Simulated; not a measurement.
This script for a single point of CrTe2, space group P-3m1 with the Python package of the program (0.2.0) holds a mistake.

Script `scf.py`:
```python
'''Single point of CrTe2.'''

from collections import Counter
import warnings

import dft as az


def main() -> None:
    warnings.simplefilter('ignore', az.DeckWarning)

    structure = (
        az.Lattice.of((3.86326, 0.0, 0.0), (-1.93163, 3.34568, 0.0), (0.0, 0.0, 6.19955))
        .atom('Cr', (0.0, 0.0, 0.5))
        .atom('Te', (1 / 3, 2 / 3, 0.25212))
        .atom('Te', (2 / 3, 1 / 3, 0.74788))
        .moments(Cr=3)
    )

    # functional, basis and sampling
    calc = (
        structure.calculation()
        .functional('pbe')
        .basis(550)
        .kpoints(4, 4)
        .occupations('Marzari-Vanderbilt', width=100 * az.meV)
        .spin(az.SpinTreatment.COLLINEAR)
    )
    out = calc.run(threads=1)
    report = out.report

    print(f'free energy      {report["free_energy_ev"]:.5f} eV')
    print(f'per atom         {report["free_energy_ev"] / len(out.lattice.sites):.5f} eV')
    print(f'SCF iterations   {report["n_iterations"]}  (converged: {report["converged"]})')

    print('energy terms (eV)')
    for term, value in report['components'].items():
        if abs(value) > 1e-9:
            print(f'  {term:26s} {value:16.5f}')

    told = Counter((n['data']['severity'], n['data']['kind']) for n in out.notices if n['event'] == 'notice')
    for (severity, kind), count in sorted(told.items()):
        print(f'{severity:8s} {kind} x{count}')


if __name__ == '__main__':
    main()
```

```console
$ python scf.py
Traceback (most recent call last):
  File "scf.py", line 47, in <module>
    main()
    ~~~~^^
  File "scf.py", line 25, in main
    .kpoints(4, 4)
     ~~~~~~~^^^^^^
  ...
dft.errors.InputError: .kpoints: what is read by position is the divisions, one whole number for all three axes or three, or the one word "gamma", got (4, 4). The rest is named: spacing=, density=, length=, shift= (mesh steps: half a step is 0.5), center=, and points= for k-points listed one by one  [kpoints.mp_grid.grid]
$ echo $?
1
```
(Library frames cut from the traceback.)

Find the fault and give the corrected script.

The fault: the mesh has two divisions, not one or three. The correction:

```diff
--- before
+++ after
@@ -24,3 +24,3 @@
         .basis(550)
-        .kpoints(4, 4)
+        .kpoints(6, 6, 4)
         .occupations('Marzari-Vanderbilt', width=100 * az.meV)
```

After the fix:

```console
$ python scf.py
free energy      -17338.21592 eV
per atom         -5779.40531 eV
SCF iterations   16  (converged: True)
energy terms (eV)
  e_band                           -750.68932
  e_kinetic                         702.25154
  e_local                         -4507.56080
  e_nonlocal                       -537.53149
  e_hartree                        2490.44945
  e_xc                             -386.65341
  e_vxc                            -384.25709
  e_paw                          -10523.22415
  e_vpaw                          -1004.49689
  e_augmentation_tail                 0.00015
  e_ewald                         -4575.94543
  e_smearing                         -0.00179
audit    band_cg_iterations x1
audit    own_smearing_begun x1
audit    preconditioner_resolved x1
doubt    stability_check_not_made x1
```

Absolute energies stand on the zero of these potentials, so only differences at equal settings mean something. The magnetic order follows from the starting moments and needn't be the lowest. The energy terms are those on the plane-wave grid, with the one-centre PAW part apart; e_band, e_vxc and e_vpaw aren't summands of the total. For a metal this k-point mesh is coarse: on a finer one energies can move by several to tens of meV an atom and pressures by half a GPa or more, differences at one mesh by less. Without a Hubbard U or exact exchange, semilocal functionals often make such 3d compounds metallic or too weakly gapped. The structure comes from a database of computed cells and needn't be a stable or known phase. Levels are Kohn-Sham eigenvalues on this mesh, without spin-orbit coupling. Cost: roughly 13 core-seconds.

(Lines on the test bed's own set-up are left out of the output.)
